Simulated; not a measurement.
Crystal: Li3ClO.

```xyz
5
Lattice="3.9083 0.0000 0.0000 0.0000 3.9083 0.0000 0.0000 0.0000 3.9083" Properties=species:S:1:pos:R:3 pbc="T T T"
Cl    0.0000    0.0000    0.0000
O     1.9542    1.9542    1.9542
Li    1.9542    1.9542    0.0000
Li    1.9542    0.0000    1.9542
Li    0.0000    1.9542    1.9542
```

The cell comes from a database or a generator and needn't be the stable form of this composition.

* Program: an electronic-structure code
* Task: relaxation of cell and atoms
* Functional: r2SCAN
* Potentials or basis: built-in PAW
* Cutoff: 500 eV (not typed: the program's choice for these potentials)
* k mesh: 7 × 7 × 7
* Occupations: fermi-dirac, width 0.05 eV
* Spin: no spin polarisation

At the start: volume 11.94 Å³/atom.

Task: Where does the relaxation end?

Result: It ends after 5 steps and the volume is 11.41 Å³/atom (-4.4 %); space group Pm-3m (No. 221, to 0.05 Å).

Step by step:
```tsv
step	energy change (eV)	largest force (eV/Å)	volume (Å³)
1	0.0000	0.0000	59.70
2	-0.0157	0.0000	58.30
3	-0.0206	0.0000	56.96
4	-0.0206	0.0000	57.06
5	-0.0201	0.0000	57.06
```

Final structure:
```
Cl O Li
1.0
     3.84974    0.00000    0.00000
     0.00000    3.84974    0.00000
     0.00000    0.00000    3.84974
Cl O Li
1 1 3
Direct
  0.00000 0.00000 0.00000
  0.50000 0.50000 0.50000
  0.50000 0.50000 0.00000
  0.50000 0.00000 0.50000
  0.00000 0.50000 0.50000
```

Caveat: the plane-wave basis is chosen anew once the cell has moved, so the energies of steps on either side of that aren't comparable; the PAW data sets come from PBE, with cores solved anew for the run's functional, which leaves a small shift of forces and pressure.

Run time: a run of the r2SCAN cell relaxation behind this (5 atoms in its input) took 10 s (wall time) on one thread of Intel Xeon at 2.3 GHz, with a peak memory of 0.47 GiB. Launch command: `dft run input.yaml --threads 1 --pin off --max-ram 3584MiB --backend cpu --events-out ev --progress --plain --runs-dir out`. The host was shared, and the program was a development build.
